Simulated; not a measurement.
All numbers below come from DFT PBE, scalar-relativistic, plane waves, PAW. All cells share a 420 eV cutoff and Γ-centred k meshes spaced at most about 0.3 Å⁻¹ (about 0.25 or finer for metals, 2π included). No spin polarisation in the final relaxations.

These are static total energies at zero pressure.

Compare these two cells of TaO2, each relaxed at this level.

A.

```
CELL_PARAMETERS angstrom
3.05500 -3.94512 0.00000
3.05500 3.94512 0.00000
0.00000 0.00000 3.92501
ATOMIC_POSITIONS crystal
Ta 0.00000 0.00000 0.00000
Ta 0.50000 0.50000 0.00000
O 0.40504 0.59496 0.50000
O 0.59496 0.40504 0.50000
O 0.23690 0.76310 0.00000
O 0.76310 0.23690 0.00000
```

B.

```
CELL_PARAMETERS angstrom
3.66175 0.00000 0.00000
-1.83087 3.17117 0.00000
0.00000 0.00000 3.21628
ATOMIC_POSITIONS crystal
Ta 0.00000 0.00000 0.45388
O 0.33333 0.66667 0.49782
O 0.66667 0.33333 0.49782
```

Question: Which is lower in energy, and by how much?

Answer: B is lower, by 0.64 eV/atom. A has space group Cmmm (No. 65), 15.8 Å³/atom and no gap on its mesh; B has space group P6mm (No. 183), 12.4 Å³/atom and no gap. Counting O atoms around Ta (those within 1.25 times the shortest such distance or 1.15 times the sum of covalent radii, 1.27 where that leaves under three; a slash parts the counts of unlike sites), A has Ta 2/6 and B has Ta 6. A holds O–O pairs (shortest 1.50 Å, as in peroxide); in B the shortest O–O distance is 2.11 Å. The denser one is the lower, and pressure would at first widen the difference. In A, Ta on its first site has 2 O at 1.87 Å and 2 Ta at 3.05 Å; Ta on its second site is surrounded by 6 O at 2.08–2.10 Å and 2 Ta at 3.05 Å; around O on its first site lie 1 O at 1.50 Å, 2 Ta at 2.10 Å and 2 O at 2.37 Å; 1 more site not described. In B, Ta is surrounded by 6 O at 2.12 Å; O has 3 O at 2.11 Å and 3 Ta at 2.12 Å. Both come from invented guesses. A third cell relaxed alike, in P4_2/mnm (a Materials Project cell), lies 0.94 eV/atom below the lower of the two. The part of the Crystallography Open Database at hand lists TaO2 in space group No. 88, which no cell shown has.

Spin–orbit coupling, which can matter for Ta, is left out. In P6mm an odd number of electrons in the primitive cell allows no gap without spin; a larger cell or a magnetic state could open one. A magnetic state wasn't ruled out in cells without spin, among them Cmmm. Cells relaxed within their symmetry can be saddle points.

B's advantage over A probably comes from how each cell uses its oxygen. The peroxide pair in A takes up fewer electrons than two separate oxide ions would, leaving Ta formally trivalent on average instead of tetravalent. That is unfavourable for an electropositive early 5d metal, which readily reduces and splits O–O bonds. The site with only two close O neighbours also forgoes much of the Ta–O bonding.

B avoids the peroxide, but its six-fold Ta is not octahedral: the oxygens form an almost flat hexagon around the metal. This pushes them to 2.11 Å from one another, too long for a peroxide bond and well inside normal oxide contacts. The resulting repulsion likely explains much of why B lies 0.94 eV/atom above the rutile-type P4_2/mnm cell, where octahedra keep the anions apart.

The comparison therefore ranks two unfavourable arrangements and doesn't make B a candidate ground state. The reported No. 88 structure may be a distorted rutile with paired metal atoms, as in NbO2, driven by the single d electron per Ta.

Run times: 3 of the runs behind this (PBE cell relaxation; inputs of 3 to 6 atoms) needed 78 s to 2.7 min of wall time each, on one thread of Intel Xeon Platinum 8259CL (Skylake/Cascade Lake). Launch command: `dft run input.yaml --threads 1 --pin off --max-ram 2560MiB --backend cpu --events-out ev --progress --plain --runs-dir out`. The hosts were shared with other jobs. The program was a development build.
